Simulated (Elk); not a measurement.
# TaSe2 (R3m) in Elk: runs at scaled volumes, part 2 of 2

Elk 11.2.3 (patched build).

## 4. Equation of state, PBE, 22.98 Å³/atom (volume scaled by 0.98)

Input file elk.in:

```
tasks
  0

xctype
  20

rgkmax
  10.0

gmaxvr
  20.0

lmaxapw
  10

lmaxo
  8

nrmtscf
  1.5

nxlo
  2

lorbcnd
  .true.

nempty
  8

epspot
  1e-06

epsengy
  1e-05

maxscl
  120

stype
  3

swidth
  0.001837466

tforce
  .true.

sppath
  './'

avec
  3.25836659813 1.88121883254 12.64989569369
  -3.25836659813 1.88121883254 12.64989569369
  0.00000000000 -3.76243766507 12.64989569369

atoms
  2
  'Ta.in'
  1
  0.9999379300 0.9999379300 0.9999379300   0.000 0.000 0.000
  'Se.in'
  2
  0.5841710600 0.5841710600 0.5841710600   0.000 0.000 0.000
  0.7488910100 0.7488910100 0.7488910100   0.000 0.000 0.000

ngridk
  9 9 9
```

Input file Ta.in:

```
 'Ta'                                       : spsymb
 'tantalum'                                 : spname
  -73.0000                                  : spzn
   329847.8435                              : spmass
  0.234082E-06    2.4800    44.8877    700    : rminsp, rmt, rmaxsp, nrmt
  21                                        : nstsp
   1   0   1   2.00000  T                   : nsp, lsp, ksp, occsp, spcore
   2   0   1   2.00000  T
   2   1   1   2.00000  T
   2   1   2   4.00000  T
   3   0   1   2.00000  T
   3   1   1   2.00000  T
   3   1   2   4.00000  T
   3   2   2   4.00000  T
   3   2   3   6.00000  T
   4   0   1   2.00000  T
   4   1   1   2.00000  T
   4   1   2   4.00000  T
   4   2   2   4.00000  T
   4   2   3   6.00000  T
   4   3   3   6.00000  F
   4   3   4   8.00000  F
   5   0   1   2.00000  F
   5   1   1   2.00000  F
   5   1   2   4.00000  F
   5   2   2   3.00000  F
   6   0   1   2.00000  F
   1                                        : apword
    0.1500   0  F                           : apwe0, apwdm, apwve
   0                                        : nlx
   7                                        : nlorb
   0   2                                    : lorbl, lorbord
    0.1500   0  F                           : lorbe0, lorbdm, lorbve
    0.1500   1  F
   1   2                                    : lorbl, lorbord
    0.1500   0  F                           : lorbe0, lorbdm, lorbve
    0.1500   1  F
   2   2                                    : lorbl, lorbord
    0.1500   0  F                           : lorbe0, lorbdm, lorbve
    0.1500   1  F
   3   2                                    : lorbl, lorbord
    0.1500   0  F                           : lorbe0, lorbdm, lorbve
    0.1500   1  F
   3   2                                    : lorbl, lorbord
    0.1500   0  F                           : lorbe0, lorbdm, lorbve
   -0.8655   0  T
   0   2                                    : lorbl, lorbord
    0.1500   0  F                           : lorbe0, lorbdm, lorbve
   -2.6690   0  T
   1   2                                    : lorbl, lorbord
    0.1500   0  F                           : lorbe0, lorbdm, lorbve
   -1.3498   0  T
```

Input file Se.in:

```
 'Se'                                       : spsymb
 'selenium'                                 : spname
  -34.0000                                  : spzn
   143935.2749                              : spmass
  0.342997E-06    2.1300    37.1314    500    : rminsp, rmt, rmaxsp, nrmt
  12                                        : nstsp
   1   0   1   2.00000  T                   : nsp, lsp, ksp, occsp, spcore
   2   0   1   2.00000  T
   2   1   1   2.00000  T
   2   1   2   4.00000  T
   3   0   1   2.00000  T
   3   1   1   2.00000  T
   3   1   2   4.00000  T
   3   2   2   4.00000  F
   3   2   3   6.00000  F
   4   0   1   2.00000  F
   4   1   1   2.00000  F
   4   1   2   2.00000  F
   1                                        : apword
    0.1500   0  F                           : apwe0, apwdm, apwve
   0                                        : nlx
   5                                        : nlorb
   0   2                                    : lorbl, lorbord
    0.1500   0  F                           : lorbe0, lorbdm, lorbve
    0.1500   1  F
   1   2                                    : lorbl, lorbord
    0.1500   0  F                           : lorbe0, lorbdm, lorbve
    0.1500   1  F
   2   2                                    : lorbl, lorbord
    0.1500   0  F                           : lorbe0, lorbdm, lorbve
    0.1500   1  F
   2   2                                    : lorbl, lorbord
    0.1500   0  F                           : lorbe0, lorbdm, lorbve
   -1.9444   0  T
   0   2                                    : lorbl, lorbord
    0.1500   0  F                           : lorbe0, lorbdm, lorbve
   -0.6402   0  T
```

Potentials or basis: APW+lo converged.

Launch:

```sh
OMP_NUM_THREADS=4 elk
```

INFO.OUT:

```text
┌─────────────────────────┐
│ Elk code version 11.2.3 │
└─────────────────────────┘

All units are atomic (Hartree, Bohr, etc.)

┌─────────────────────────────────────────────────┐
│ Ground-state run starting from atomic densities │
└─────────────────────────────────────────────────┘

Lattice vectors :
   3.258366598       1.881218833       12.64989569
  -3.258366598       1.881218833       12.64989569
   0.000000000      -3.762437665       12.64989569

Reciprocal lattice vectors :
  0.9641618151      0.5566590835      0.1655661954
 -0.9641618151      0.5566590835      0.1655661954
 -0.1974570649E-16  -1.113318167      0.1655661954

Unit cell volume      :    465.2404399
[... 190 lines left out ...]
 total charge                :    141.0000000
 error                       :   0.9824971124E-03

RMS change in Kohn-Sham potential (target) :   0.1427350448     (  0.1000000000E-05)
Absolute change in total energy (target)   :   0.3642094234     (  0.1000000000E-04)

[... 15 loops left out; their totals and residuals stand in TOTENERGY.OUT and RMSDVS.OUT ...]

┌──────────────────┐
│ Loop number : 18 │
└──────────────────┘

Energies :
 Fermi                       :     0.25581189657199
 sum of occupied eigenvalues :     -12377.738486875
 electron kinetic            :      22518.768093949
 core electron kinetic       :      21513.210076881
 Coulomb                     :     -42511.694485451
 Coulomb potential           :     -34251.748189957
 nuclear-nuclear             :     -1574.5694711275
 electron-nuclear            :     -47650.807862434
 Madelung                    :     -25385.820390472
 xc potential                :     -644.75839086680
 exchange                    :     -485.98009179220
 correlation                 :     -7.7760744661262
 electron entropic           :    -0.78158767178480E-03
 total energy                :     -20486.683339348
[... 9 lines left out ...]
Charges :
 core                        :    82.00000000
 valence                     :    59.00000000
 interstitial                :    6.839002511
 muffin-tins (core leakage)
  species : 1 (Ta)
   atom 1                    :    70.68972979     (  0.1066689904E-05)
  species : 2 (Se)
   atom 1                    :    31.73516742     (  0.3414560189E-03)
   atom 2                    :    31.73610028     (  0.3414860802E-03)
 total in muffin-tins        :    134.1609975
 total calculated charge     :    140.9990526
 total charge                :    141.0000000
 error                       :   0.9474395378E-03

RMS change in Kohn-Sham potential (target) :   0.4235213193E-07 (  0.1000000000E-05)
Absolute change in total energy (target)   :   0.5491827324E-05 (  0.1000000000E-04)

Convergence targets achieved

┌──────────────────┐
│ Loop number : 19 │
└──────────────────┘
```
